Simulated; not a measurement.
Crystal: CsI.

```
CELL_PARAMETERS angstrom
4.56670 0.00000 0.00000
0.00000 4.56670 0.00000
0.00000 0.00000 4.56670
ATOMIC_POSITIONS crystal
Cs 0.00000 0.00000 0.00000
I 0.50000 0.50000 0.50000
```

| Property | Result |
| --- | --- |
| Program | unnamed code |
| Task | relaxation of cell and atoms |
| Functional | PBEsol |
| Potentials or basis | built-in PAW |
| Cutoff | 420 eV (not typed: the program's choice for these potentials) |
| k mesh | 6 × 6 × 6 |
| Occupations | fermi-dirac, width 0.05 eV |
| Spin | no spin polarisation |

At the start: volume 47.62 Å³/atom.

Question: How do energy, volume and symmetry change on relaxing?

Answer: It ends after 4 steps and the volume is 45.66 Å³/atom (-4.1 %); space group Pm-3m (No. 221, to 0.05 Å).

Step by step:
| step | energy change (eV) | largest force (eV/Å) | volume (Å³) |
| --- | --- | --- | --- |
| 1 | 0.0000 | 0.0000 | 95.24 |
| 2 | -0.0030 | 0.0000 | 94.02 |
| 3 | -0.0056 | 0.0000 | 91.33 |
| 4 | -0.0054 | 0.0000 | 91.33 |

Final structure:
```
Cs I
1.0
     4.50332    0.00000    0.00000
     0.00000    4.50332    0.00000
     0.00000    0.00000    4.50332
Cs I
1 1
Direct
  0.00000 0.00000 0.00000
  0.50000 0.50000 0.50000
```

Caveat: the plane-wave basis is chosen anew once the cell has moved, so the energies of steps on either side of that aren't comparable; the PAW data sets come from PBE, with cores solved anew for the run's functional, which leaves a small shift of forces and pressure.

Run time: the PBEsol cell relaxation behind this (2 atoms in its input) took 4.2 s of wall time on 2 threads of Arm Neoverse V2, with a peak memory of 0.37 GiB. Launch command: `dft run input.yaml --threads 2 --pin off --max-ram 5632MiB --backend cpu --events-out ev --progress --plain --runs-dir out`. The host was shared with other jobs. The program was a development build.
